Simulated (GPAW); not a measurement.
# AlN (P6_3mc) in GPAW: a series of runs

The runs below take AlN through relaxation of cell and atoms, single point, with PBEsol, LDA.

Program: GPAW 26.7.0. These are calculated values, not measurements. Logs are shortened: lines on timing, memory, paths and dates and some standing lists are left out, and cuts for length are marked. The log counts tension as positive stress, the text compression.

**Experimental background.**

From “Structural and optical properties of self-assembled AlN nanowires grown on SiO2/Si substrates by molecular beam epitaxy”, 2024, arxiv:2402.00216, for a bulk crystal of AlN at 0 K: band gap 6.0343 eV (an exciton energy, a little under the gap).

How close the calculation comes is told below.

## Step 1: The crystal as given

Symmetry: P6_3mc, No. 186, hexagonal system. The conventional cell has a = 3.113 Å, b = 3.113 Å, c = 4.981 Å, α = 90.00°, β = 90.00°, γ = 120.00°. Al (site symmetry 3m) is surrounded by 4 N at 1.89 Å. Around N (site symmetry 3m) lie 4 Al at 1.89 Å.

## Step 2: Relaxation of cell and atoms, PBEsol, target pressure 30 GPa, at which the enthalpy is minimised

Contents of run.py:

```python
from ase import Atoms
from ase.filters import FrechetCellFilter
from ase.io import write
from ase.optimize import BFGS
from ase.units import GPa
from gpaw import GPAW, PW, setup_paths

setup_paths.insert(0, '.')

atoms = Atoms(['Al', 'Al', 'N', 'N'],
              cell=[[3.113, 0.0, 0.0],
                    [-1.5565, 2.695937082, 0.0],
                    [0.0, 0.0, 4.981]],
              scaled_positions=[[0.6666666667, 0.3333333333, 0.5],
                                [0.3333333333, 0.6666666667, 0.0],
                                [0.6666666667, 0.3333333333, 0.88],
                                [0.3333333333, 0.6666666667, 0.38]],
              pbc=True)

calc = GPAW(mode=PW(800),
            xc='PBEsol',
            kpts={'size': (7, 7, 4), 'gamma': True},
            occupations={'name': 'fermi-dirac', 'width': 0.05},
            nbands=18,
            convergence={'density': 1e-05, 'forces': 0.0001},
            maxiter=150,
            txt='gpaw.txt')
atoms.calc = calc
opt = BFGS(FrechetCellFilter(atoms, scalar_pressure=30 * GPa), trajectory='relax.traj', logfile='-')
done = opt.run(fmax=0.02, steps=60)
calc.write('gs.gpw')
write('result.traj', atoms)
print('Converged:', done)
print('Cell:', atoms.cell.cellpar().round(4))
print('Volume:', round(atoms.get_volume(), 4))
print(atoms.get_scaled_positions().round(5))
```

Potentials or basis: PAW data sets generated in the run's folder for this functional, pw.

On the command line:

```bash
> gpaw-setup -f PBEsol Al N
> OMP_NUM_THREADS=1 python run.py
```

gpaw.txt:

```text
__  _  _
 | _ |_)|_||  |
 |__||  | ||/\| - 26.7.0

Input parameters:
  mode=PW(ecut=800.0),
  convergence={'density': 1e-05, 'forces': 0.0001},
  kpts=MonkhorstPack(size=(7, 7, 4), gamma=True),
  maxiter=150,
  nbands=18,
  occupations=Occupations(name='fermi-dirac', width=0.05),
  xc=XC(name='PBEsol')

Diagonalizing LCAO Hamiltonian
Converting LCAO to pw mode

           N

           Al
        N

        Al

Atoms  # Å, Bohr magnetons
|   | symbol |         x |        y |        z |    initial magnetic moments |
|---|--------|-----------|----------|----------|-----------------------------|
| 0 |     Al |  1.556500 | 0.898646 | 2.490500 | ( 0.0000,  0.0000,  0.0000) |
| 1 |     Al | -0.000000 | 1.797291 | 0.000000 | ( 0.0000,  0.0000,  0.0000) |
| 2 |      N |  1.556500 | 0.898646 | 4.383280 | ( 0.0000,  0.0000,  0.0000) |
| 3 |      N | -0.000000 | 1.797291 | 1.892780 | ( 0.0000,  0.0000,  0.0000) |

Unit cell  # Å
| periodic |         x |        y |        z |  lengths |     angles |
|----------|-----------|----------|----------|----------|------------|
|      yes |  3.113000 | 0.000000 | 0.000000 | 3.113000 |  90.000000 |
|      yes | -1.556500 | 2.695937 | 0.000000 | 3.113000 |  90.000000 |
|      yes |  0.000000 | 0.000000 | 4.981000 | 4.981000 | 120.000000 |

Number of symmetries: 6
Symmetry operations  # r_c * U_cc + t_c -> r_c
|   | kind |            matrix            |
|---|------|------------------------------|
| 0 |  σ   |  1, 1, 0,  0,-1, 0,  0, 0, 1 |
| 1 |  E   |  1, 0, 0,  0, 1, 0,  0, 0, 1 |
| 2 |  C3  |  0, 1, 0, -1,-1, 0,  0, 0, 1 |
| 3 |  σ   |  0,-1, 0, -1, 0, 0,  0, 0, 1 |
| 4 |  σ   | -1, 0, 0,  1, 1, 0,  0, 0, 1 |
| 5 |  C3  | -1,-1, 0,  1, 0, 0,  0, 0, 1 |
[... 615 lines left out ...]
SCF iterations
|iter     | |      energy | eigst |  dens |force |
|---------|-|-------------|-------|-------|------|
|iter:   1| |  -31.243325 | -0.22 |       |      |
|iter:   2| |  -31.134662 | -2.91 | -1.14 |      |
|iter:   3| |  -30.776621 | -1.66 | -1.19 |      |
|iter:   4| |  -30.775616 | -3.92 | -2.02 |      |
|iter:   5| |  -30.775889c| -4.19 | -2.37 |      |
|iter:   6| |  -30.775934c| -5.57 | -3.23 |      |
|iter:   7| |  -30.775936c| -7.36 | -4.00 |      |
|iter:   8| |  -30.775936c| -8.10c| -4.43 |      |
|iter:   9| |  -30.775936c| -9.18c| -5.66c|      |
|iter:  10| |  -30.775936c|-10.11c| -6.24c|-4.46c|

Converged in 10 steps
Energy contributions relative to reference atoms: (reference = -16132.195633)

Energy contributions:
  Kinetic:          62.309574
  Coulomb:         -51.970232
  Zero:              0.149087
  External:          0.000000
  Xc:              -41.264365
  Entropy:           0.000000
  Spinorbit:         0.000000
  ----------------------------
  Free energy:     -30.775936
  Extrapolated:    -30.775936
[... 11 lines left out ...]
|          4 |         6.333 |     2.000 |
|          5 |         7.015 |     2.000 |
[... 8 lines left out ...]
|         14 |        21.471 |     0.000 |
|         15 |        21.471 |     0.000 |
|        ... |               |           |
|         17 |        22.785 |     0.000 |

Gap: 5.161 eV
Transition (v -> c):
  (s=0, k=0, n=7, [0.00, 0.00, 0.00]) -> (s=0, k=22, n=8, [0.43, 0.29, 0.00])
Direct/indirect transitions are different
Direct gap: 5.198 eV
Transition at: (s=0, k=0, n=7, [0.00, 0.00, 0.00])

Stress tensor  # eV/Ang^3
|         x |         y |         z |
|-----------|-----------|-----------|
| -0.214009 |  0.000000 |  0.000000 |
| -0.000000 | -0.214009 |  0.000000 |
|  0.000000 |  0.000000 | -0.181604 |

Forces  # eV/Ang
|        x |       y |        z |
|----------|---------|----------|
|  0.00000 | 0.00000 |  0.11748 |  # Al   0
|  0.00000 | 0.00000 |  0.11746 |  # Al   1
|  0.00000 | 0.00000 | -0.11795 |  # N    2
| -0.00000 | 0.00000 | -0.11749 |  # N    3
[... 226 lines left out ...]
Stress tensor  # eV/Ang^3
|         x |         y |         z |
|-----------|-----------|-----------|
| -0.192480 | -0.000000 |  0.000000 |
| -0.000000 | -0.192480 | -0.000000 |
|  0.000000 | -0.000000 | -0.171873 |

Forces  # eV/Ang
|        x |        y |        z |
|----------|----------|----------|
|  0.00000 |  0.00000 |  0.03117 |  # Al   0
| -0.00000 | -0.00000 |  0.03117 |  # Al   1
| -0.00000 |  0.00000 | -0.03163 |  # N    2
|  0.00000 |  0.00000 | -0.03136 |  # N    3

Interpolating wave functions to new cell

           N

           Al
        N
[... 400 lines left out ...]
SCF iterations
|iter     | |      energy | eigst |  dens |force |
|---------|-|-------------|-------|-------|------|
|iter:   1| |  -30.835281 | -3.05 |       |      |
|iter:   2| |  -30.835229 | -5.76 | -2.57 |      |
|iter:   3| |  -30.834948c| -4.77 | -2.60 |      |
|iter:   4| |  -30.834951c| -6.21 | -3.25 |      |
|iter:   5| |  -30.834952c| -7.37 | -3.80 |      |
|iter:   6| |  -30.834952c| -8.26c| -4.23 |      |
|iter:   7| |  -30.834952c| -8.76c| -4.86 |      |
|iter:   8| |  -30.834952c| -9.39c| -5.41c|      |
|iter:   9| |  -30.834952c|-10.43c| -6.68c|-4.98c|

Converged in 9 steps
Energy contributions relative to reference atoms: (reference = -16132.195633)

Energy contributions:
  Kinetic:          60.400187
  Coulomb:         -50.482304
  Zero:              0.149974
  External:          0.000000
  Xc:              -40.902809
  Entropy:           0.000000
  Spinorbit:         0.000000
  ----------------------------
  Free energy:     -30.834952
  Extrapolated:    -30.834952
[... 213 lines left out ...]
SCF iterations
|iter     | |      energy | eigst |  dens |force |
|---------|-|-------------|-------|-------|------|
|iter:   1| |  -30.832521 | -3.14 |       |      |
|iter:   2| |  -30.832512 | -5.85 | -2.71 |      |
|iter:   3| |  -30.832481c| -5.19 | -2.74 |      |
|iter:   4| |  -30.832490c| -6.55 | -3.35 |      |
|iter:   5| |  -30.832492c| -7.85c| -3.96 |      |
|iter:   6| |  -30.832492c| -7.95c| -4.46 |      |
|iter:   7| |  -30.832492c| -8.43c| -4.91 |      |
|iter:   8| |  -30.832492c| -9.59c| -6.06c|      |
|iter:   9| |  -30.832492c|-10.34c| -6.60c|-4.99c|

Converged in 9 steps
Energy contributions relative to reference atoms: (reference = -16132.195633)

Energy contributions:
  Kinetic:          60.460017
  Coulomb:         -50.523948
  Zero:              0.149816
  External:          0.000000
  Xc:              -40.918378
  Entropy:          -0.000000
  Spinorbit:         0.000000
  ----------------------------
  Free energy:     -30.832492
  Extrapolated:    -30.832492
[... 271 lines left out ...]
Stress tensor  # eV/Ang^3
|         x |         y |         z |
|-----------|-----------|-----------|
| -0.187539 |  0.000000 |  0.000000 |
|  0.000000 | -0.187539 | -0.000000 |
| -0.000000 | -0.000000 | -0.191274 |

Forces  # eV/Ang
|       x |        y |        z |
|---------|----------|----------|
| 0.00000 |  0.00000 | -0.07696 |  # Al   0
| 0.00000 | -0.00000 | -0.07701 |  # Al   1
| 0.00000 | -0.00000 |  0.07695 |  # N    2
| 0.00000 |  0.00000 |  0.07656 |  # N    3

Interpolating wave functions to new cell

           N

           Al
        N
[... 218 lines left out ...]
Stress tensor  # eV/Ang^3
|         x |         y |         z |
|-----------|-----------|-----------|
| -0.186879 | -0.000000 |  0.000000 |
| -0.000000 | -0.186879 | -0.000000 |
| -0.000000 | -0.000000 | -0.190387 |

Forces  # eV/Ang
|        x |        y |        z |
|----------|----------|----------|
|  0.00000 |  0.00000 | -0.03888 |  # Al   0
|  0.00000 |  0.00000 | -0.03895 |  # Al   1
| -0.00000 | -0.00000 |  0.03888 |  # N    2
| -0.00000 |  0.00000 |  0.03862 |  # N    3

Interpolating wave functions to new cell

           N

           Al
        N
[... 161 lines left out ...]
SCF iterations
|iter     | |      energy | eigst |  dens |force |
|---------|-|-------------|-------|-------|------|
|iter:   1| |  -30.832847 | -2.92 |       |      |
|iter:   2| |  -30.832767 | -5.71 | -2.57 |      |
|iter:   3| |  -30.832347c| -4.57 | -2.60 |      |
|iter:   4| |  -30.832355c| -6.02 | -3.30 |      |
|iter:   5| |  -30.832358c| -8.10c| -3.86 |      |
|iter:   6| |  -30.832358c| -8.33c| -4.73 |      |
|iter:   7| |  -30.832358c| -9.32c| -5.59c|      |
|iter:   8| |  -30.832358c|-10.09c| -6.09c|-4.04c|

Converged in 8 steps
Energy contributions relative to reference atoms: (reference = -16132.195633)

Energy contributions:
  Kinetic:          60.283124
  Coulomb:         -50.357973
  Zero:              0.149903
  External:          0.000000
  Xc:              -40.907412
  Entropy:          -0.000000
  Spinorbit:         0.000000
  ----------------------------
  Free energy:     -30.832358
  Extrapolated:    -30.832358
[... 31 lines left out ...]
Stress tensor  # eV/Ang^3
|         x |         y |         z |
|-----------|-----------|-----------|
| -0.187086 |  0.000000 |  0.000000 |
|  0.000000 | -0.187086 | -0.000000 |
|  0.000000 | -0.000000 | -0.188090 |

Forces  # eV/Ang
|        x |        y |        z |
|----------|----------|----------|
| -0.00000 | -0.00000 | -0.00654 |  # Al   0
|  0.00000 |  0.00000 | -0.00659 |  # Al   1
|  0.00000 | -0.00000 |  0.00650 |  # N    2
|  0.00000 |  0.00000 |  0.00639 |  # N    3

# Writing to gs.gpw (mode='')
```

It took 67 s on 1 thread of Intel Xeon 6975P-C (Granite Rapids), shared host; peak memory 0.27 GiB.

Results:

```
Free energy                                            : -30.8324 eV
Relaxed volume                                         : 9.34 Å³/atom
Relaxed cell                                           : a = 3.011 Å, b = 3.011 Å, c = 4.756 Å, α = 90.00°, β = 90.00°, γ = 120.00°
Space group after relaxing (to 0.05 Å)                 : P6_3mc (No. 186)
Energy change on relaxing (the enthalpy is what falls) : +104.1 meV/atom
Ionic steps                                            : 10
Pressure after relaxing                                : 30.0 GPa
Largest force after relaxing                           : 0.007 eV/Å
Band gap on the k mesh                                 : 5.06 eV, direct
```

Forces in eV/Å, atoms in the order of the input:
```
Al   0.000  0.000 -0.007
Al   0.000  0.000 -0.007
N    0.000  0.000  0.006
N    0.000  0.000  0.006
```

Step by step:
| step | energy change (eV) | largest force (eV/Å) | pressure (GPa) | volume (Å³) |
| --- | --- | --- | --- | --- |
| 1 | 0.0000 | 0.1341 | 1.10 | 41.80 |
| 2 | 0.0196 | 0.0907 | 5.46 | 40.97 |
| 3 | 0.4730 | 0.1179 | 32.56 | 37.08 |
| 4 | 0.4064 | 0.0316 | 29.74 | 37.41 |
| 5 | 0.4078 | 0.0030 | 29.81 | 37.40 |
| 6 | 0.4139 | 0.0656 | 30.08 | 37.37 |
| 7 | 0.4164 | 0.0811 | 30.17 | 37.35 |
| 8 | 0.4195 | 0.0770 | 30.25 | 37.33 |
| 9 | 0.4183 | 0.0390 | 30.13 | 37.33 |
| 10 | 0.4165 | 0.0066 | 30.03 | 37.34 |

Final structure:
```
Al N
1.0
     3.01098    0.00000    0.00000
    -1.50549    2.60759    0.00000
     0.00000    0.00000    4.75625
Al N
2 2
Direct
  0.66667 0.33333 0.49707
  0.33333 0.66667 0.99707
  0.66667 0.33333 0.88291
  0.33333 0.66667 0.38291
```

Caveat: the real-space grid changes only in steps as the cell moves; an odd mesh through Γ misses points on the zone boundary, where band edges often lie.

## Step 3: Single point, LDA

Contents of run.py:

```python
from ase import Atoms
from ase.dft.bandgap import bandgap
from ase.io import write
from ase.units import GPa
from gpaw import GPAW, PW

atoms = Atoms(['Al', 'Al', 'N', 'N'],
              cell=[[3.113, 0.0, 0.0],
                    [-1.5565, 2.695937082, 0.0],
                    [0.0, 0.0, 4.981]],
              scaled_positions=[[0.6666666667, 0.3333333333, 0.5],
                                [0.3333333333, 0.6666666667, 0.0],
                                [0.6666666667, 0.3333333333, 0.88],
                                [0.3333333333, 0.6666666667, 0.38]],
              pbc=True)

calc = GPAW(mode=PW(600),
            xc='LDA',
            kpts={'size': (8, 8, 5), 'gamma': True},
            occupations={'name': 'fermi-dirac', 'width': 0.05},
            nbands=18,
            maxiter=120,
            txt='gpaw.txt')
atoms.calc = calc
energy = atoms.get_potential_energy()
forces = atoms.get_forces()
stress = atoms.get_stress()
calc.write('gs.gpw')
write('result.traj', atoms)
print(f'Energy: {energy:.6f} eV')
print('Forces (eV/A):')
print(forces.round(4))
print('Stress (GPa):', (stress / GPa).round(3))
print('Fermi level:', round(calc.get_fermi_level(), 4), 'eV')
print(f'Gap: {bandgap(calc)[0]:.4f} eV, direct: {bandgap(calc, direct=True)[0]:.4f} eV')
```

Potentials or basis: the program's PAW data sets (release 1.2.1) made for this functional, pw.

On the command line:

```bash
> OMP_NUM_THREADS=1 python run.py
```

Wall time 9.4 s (1 thread of Intel Xeon 6975P-C (Granite Rapids), shared host); peak memory 0.16 GiB.

The run converged. Its results:

* Free energy: -32.4993 eV
* Pressure: -10.6 GPa
* Largest force: 0.120 eV/Å
* Band gap on the k mesh: 4.25 eV, direct

Forces in eV/Å, atoms in the order of the input:
```
Al   0.000  0.000 -0.120
Al   0.000  0.000 -0.119
N    0.000  0.000  0.119
N    0.000  0.000  0.119
```

Stress tensor (GPa, compression positive):
```
-11.20   0.00   0.00
  0.00 -11.20   0.00
  0.00   0.00  -9.53
```

Levels at points of the mesh, in eV from the valence-band top:
| k point | band 4 | band 5 | band 6 | band 7 | band 8 | band 9 | band 10 | band 11 | band 12 | band 13 |
| --- | --- | --- | --- | --- | --- | --- | --- | --- | --- | --- |
| (0.00, 0.00, 0.00) | -0.84 | -0.84 | -0.18 | -0.18 | 0.00 | 4.25 | 6.55 | 10.51 | 10.97 | 10.97 |
| (0.50, 0.50, 0.00) | -4.18 | -3.37 | -2.09 | -1.80 | -0.67 | 5.67 | 5.69 | 8.11 | 10.18 | 10.74 |

Caveat: the cutoff is short for stress and forces, so pressures can be off by a GPa or more.

## Step 4: How close it comes

Step 3. Measured gap of AlN: 6.0343 eV (an exciton energy, a little under the gap; 0 K; quoted in “Structural and optical properties of self-assembled AlN nanowires grown on SiO2/Si substrates by molecular beam epitaxy”, 2024, arxiv:2402.00216). This calculation gives 4.25 eV (-1.79 eV). 2 values of this kind are on record (6.034 to 6.0343 eV); this one was drawn at random. The value is that of LDA, without temperature or zero-point motion. Semilocal functionals fall short of measured gaps as a rule.
